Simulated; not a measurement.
**MgTl: what changed settings do**

All trials start from this input:

```yaml
crystal:
  lattice:
    - [3.635, 0.0, 0.0]
    - [0.0, 3.635, 0.0]
    - [0.0, 0.0, 3.635]
  atoms:
    - { symbol: Mg, position: [0.0, 0.0, 0.0] }
    - { symbol: Tl, position: [0.5, 0.5, 0.5] }
basis:
  ecutwfc: 420
kpoints:
  mp_grid: { grid: [4, 4, 4] }
hamiltonian:
  xc: pbe
scf:
  occupations: { method: gaussian, width: 0.1 }
output:
  forces: true
  stress: true
  eigenvalues: true
```

Command:

```bash
dft run input.yaml --threads 1 --pin off --max-ram 1331MiB --backend cpu --events-out ev --progress --plain --runs-dir out
```

The run converges in 6 SCF iterations on 10 irreducible k-points: pressure 2.58 GPa, no gap.

These settings were drawn at random to show what each does; none of the numbers is a converged property of the crystal. Each trial's input is given as a difference from the reference's; energies are extrapolated to zero smearing where there is one, and pressure is positive in compression. Charged cells sit in a uniform background, and their pressures hang on that convention.

Question: Trial 1:

```diff
+total_charge: 0.1
 kpoints:
-  mp_grid: { grid: [4, 4, 4] }
+  mp_grid: { grid: [2, 2, 2] }
```

What happens?

Answer: The run converges in 7 SCF iterations on 4 irreducible k-points: pressure 0.24 GPa (with the neutralising background of the charged cell), no gap.

Question: Trial 2:

```diff
 scf:
-  occupations: { method: gaussian, width: 0.1 }
+  occupations: { method: gaussian, width: 0.021 }
+magnetization:
+  spin_polarized: true
```

What does the program give?

Answer: The run converges in 11 SCF iterations on 10 irreducible k-points: energy 0.56 meV per atom below the reference, pressure 2.58 GPa, no gap, cell moment 0.22 μB. It warns that no starting moments were given.

Question: Trial 3 (atoms moved):

```diff
 crystal:
   atoms:
-    - { symbol: Mg, position: [0.0, 0.0, 0.0] }
-    - { symbol: Tl, position: [0.5, 0.5, 0.5] }
+    - { symbol: Mg, position: [-0.0123515775, 0.0112967695, -0.0028192901] }
+    - { symbol: Tl, position: [0.5036026815, 0.4953092589, 0.4860198437] }
```

What does the program give?

Answer: The run converges in 6 SCF iterations on 36 irreducible k-points: energy 4.00 meV per atom above the reference, pressure 2.65 GPa, largest force 0.176 eV/Å, no gap.

Question: Trial 4 (origin moved):

```diff
 crystal:
   atoms:
-    - { symbol: Mg, position: [0.0, 0.0, 0.0] }
-    - { symbol: Tl, position: [0.5, 0.5, 0.5] }
+    - { symbol: Mg, position: [0.116, 0.21, 0.127] }
+    - { symbol: Tl, position: [0.616, 0.71, 0.627] }
 basis:
-  ecutwfc: 420
+  ecutwfc: 300
 kpoints:
-  mp_grid: { grid: [4, 4, 4] }
+  mp_grid: { grid: [1, 3, 1] }
+  band_path: { path: [VBM, CBM], npoints: 5 }
 hamiltonian:
-  xc: pbe
+  xc: pbesol
 scf:
-  occupations: { method: gaussian, width: 0.1 }
+  occupations: { method: fermi_dirac, width: 0.0048 }
+  mixing: { algorithm: broyden, beta: 0.041, ndim: 3 }
+  convergence: { dr2_threshold: "1e-3 eV" }
+  max_iter: 53
```

How does this run end?

Answer: The run converges in 9 SCF iterations on 2 irreducible k-points: pressure -2.59 GPa, no gap. It warns that the cutoff lies under the recommended one, 420 eV for these potentials; that the SCF threshold is loose for the forces; that the SCF threshold is loose for the stress; that the mesh lowers the symmetry.

Question: Trial 5:

```diff
 scf:
-  occupations: { method: gaussian, width: 0.1 }
+  occupations: { method: methfessel_paxton, width: 0.31 }
+  lower_state_search: standard
+  n_extra_bands: 2
+  mixing: { ndim: 12, preconditioner: kerker }
+  initial_density: { chi_scale: 0, normalization: atom }
+  max_iter: 85
```

What does the program give?

Answer: The run converges in 7 SCF iterations on 10 irreducible k-points: energy 4.06 meV per atom below the reference, pressure 2.42 GPa, no gap.

Question: Trial 6 (one atom moved):

```diff
 crystal:
   atoms:
-    - { symbol: Tl, position: [0.5, 0.5, 0.5] }
+    - { symbol: Tl, position: [0.6375515818, 0.5, 0.5] }
 basis:
+  ecutrho_ratio: 12
 kpoints:
-  mp_grid: { grid: [4, 4, 4] }
+  mp_grid: { kspacing: 0.89 }
 scf:
-  occupations: { method: gaussian, width: 0.1 }
+  occupations: { method: methfessel_paxton, width: 0.0076 }
+  lower_state_search: standard
+  mixing: { algorithm: anderson, beta: 0.044, ndim: 20 }
+  initial_density: { chi_scale: 0, normalization: atom }
+  max_iter: 69
```

What happens?

Answer: The run converges in 31 SCF iterations on 6 irreducible k-points: energy 418 meV per atom below the reference, pressure 0.18 GPa, largest force 0.315 eV/Å, no gap.

Wall time of the runs with 2 atoms in the input: PBE single point (6 runs), 1.8 to 5.6 s each; PBEsol single point, 9.9 s. They ran on one thread (processor not recorded). Each time covers all that its run computed. The program was a development build.
